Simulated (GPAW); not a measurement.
CdSe (Cadmoselite):

```xyz
4
Lattice="4.3000 0.0000 0.0000 -2.1500 3.7239 0.0000 0.0000 0.0000 7.0200" Properties=species:S:1:pos:R:3 pbc="T T T"
Cd    2.1500    1.2413    3.5100
Cd    0.0000    2.4826    0.0000
Se    2.1500    1.2413    6.2127
Se    0.0000    2.4826    2.7027
```

```yaml
Program: GPAW 26.7.0
Task: relaxation of cell and atoms
Functional: TPSS
Dispersion: D4
Potentials_or_basis: GPAW PAW data sets (gpaw-data 1.2.1)
Cutoff: 600 eV
Basis: pw
k_mesh: 5 × 5 × 3
Occupations: fermi-dirac, width 0.05 eV
Spin: no spin polarisation
```

At the start: pressure -0.4 GPa; volume 28.10 Å³/atom.

Task: How do energy, volume and symmetry change on relaxing?

Result: Over 14 steps the energy falls by 5.1 meV/atom and the volume is 27.85 Å³/atom (-0.9 %); space group P6_3mc (No. 186, to 0.05 Å).

Step by step:
```
step  energy change (eV)  largest force (eV/Å)  pressure (GPa)  volume (Å³)
   1              0.0000                0.2729           -0.40       112.41
   2             -0.0039                0.2478           -0.39       112.35
   3             -0.0103                0.1976           -0.37       112.23
   4             -0.0166                0.1234           -0.32       112.06
   5             -0.0201                0.0283           -0.23       111.83
   6             -0.0191                0.0761           -0.07       111.52
   7             -0.0192                0.0734           -0.07       111.51
   8             -0.0194                0.0681           -0.07       111.51
   9             -0.0196                0.0603           -0.07       111.50
  10             -0.0199                0.0505           -0.06       111.49
  11             -0.0201                0.0388           -0.06       111.48
  12             -0.0204                0.0259           -0.05       111.46
  13             -0.0205                0.0121           -0.05       111.44
  14             -0.0206                0.0035           -0.03       111.42
```

Final structure:
```
Cd Se
1.0
     4.29824    0.00000    0.00000
    -2.14912    3.72239    0.00000
     0.00000    0.00000    6.96381
Cd Se
2 2
Direct
  0.66667 0.33333 0.50377
  0.33333 0.66667 0.00377
  0.66667 0.33333 0.88123
  0.33333 0.66667 0.38123
```

Caveat: the real-space grid changes only in steps as the cell moves; the PAW data sets were made with another functional, which shifts forces and pressure a little.

Run time: the TPSS+D4 cell relaxation behind this (4 atoms in its input) needed 13 min on one thread of Intel Xeon Platinum 8488C (Sapphire Rapids). The host was shared, so the time is rough.
